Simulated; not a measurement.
A plane-wave DFT run (scalar-relativistic PAW potentials unless the input names others): input and command.

```yaml
crystal:
  lattice:
    - [4.1811643304, 0.0, 0.0]
    - [-2.0905821652, 3.6209945276, 0.0]
    - [0.0, 0.0, 6.8798531368]
  atoms:
    - { symbol: In, position: [0.6666666667, 0.3333333333, 0.5008084824] }
    - { symbol: In, position: [0.3333333333, 0.6666666667, 0.0008084824] }
    - { symbol: As, position: [0.6666666667, 0.3333333333, 0.8746915176] }
    - { symbol: As, position: [0.3333333333, 0.6666666667, 0.3746915176] }
basis:
  ecutwfc: 420
kpoints:
  mp_grid: { grid: [12, 12, 6] }
hamiltonian:
  xc: pbe
scf:
  occupations: { method: fermi_dirac, width: 0.3 }
  n_extra_bands: 0
  max_iter: 75
output:
  forces: true
  eigenvalues: true
  stress: true
```

```bash
dft run input.yaml --threads 1 --pin off --max-ram 2560MiB --backend cpu --events-out ev --progress --plain --runs-dir out
```

Q: What will the program do with this input?

A: The program refuses it, because of too few bands (scf.n_extra_bands: not typed → 0). Also changed, but not at fault: scf.occupations: {"method": "gaussian", "width": 0.1} → {"method": "fermi_dirac", "width": 0.3}. With the sound run's settings it is accepted.

Abridged log:
```
Error: inconsistent input (scf.n_extra_bands, scf.occupations.method): n_bands = 28 leaves no empty band above the 28 bands per channel that the deck's 56 electrons occupy, and the occupations search for the Fermi level (a smearing at a finite width, or tetrahedra): a level found among occupied bands alone can fill a metal as an insulator; raise scf.n_extra_bands until at least 29 bands are solved (omitted, it auto-derives to 37) (see scf.n_extra_bands in the input reference)
```